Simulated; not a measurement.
YbAl2Si2: F interstitial

Computed with a plane-wave PAW code (scalar-relativistic, PAW set soft_2): PBE, no spin polarisation, 420 eV cutoff, k-mesh 3×3×3.

The relaxed host crystal (no gap at this level of theory):

```
CELL_PARAMETERS angstrom
4.16384 0.00000 0.00000
-2.08192 3.60599 0.00000
0.00000 0.00000 6.73513
ATOMIC_POSITIONS crystal
Al 0.66667 0.33333 0.36138
Al 0.33333 0.66667 0.63862
Si 0.66667 0.33333 0.74511
Si 0.33333 0.66667 0.25489
Yb 0.00000 0.00000 0.00000
```

Supercell of 20 atoms, rows of the matrix [[-1,-1,-1],[-1,-1,1],[0,2,0]] times the cell vectors; F interstitial at (0.000, 0.000, 0.500) in fractions of the cell above. Atoms are relaxed at the host's cell, from a start shaken by 0.05 Å near the defect.

Nearest atoms to the added F: relaxed Al 2.28 Å, Al 2.32 Å, Al 2.45 Å, Yb 2.54 Å, Si 2.65 Å, Si 2.69 Å, Si 2.70 Å, Al 2.89 Å.

```csv
charge,gap of the cell on the mesh (eV)
0,0.00
```

Formation energy of the neutral defect: -2.29 eV, taking atoms from and to the elements' standard states (no corrections for gases), so it belongs to those chemical potentials alone.

A negative value doesn't mean that the atoms enter by themselves: with the elements as reservoirs, compounds of them would form first.

Caveats: 4f shell without a U, which puts 4f levels too near the Fermi level; small supercell, so energies and levels can be off by tenths of an eV; one random start near the defect, so other minima are possible.

Wall time of the runs, where recorded: PBE single point (20 atoms), 2.9 s; PBE cell relaxation (5 atoms), 4.7 s; PBE relaxation (21 atoms), 77 s. They ran on 8 threads of Intel Xeon 6975P-C (Granite Rapids). The times give a sense of scale, and aren't a controlled comparison. The machines were shared, so the times are rough. The program was a development build.
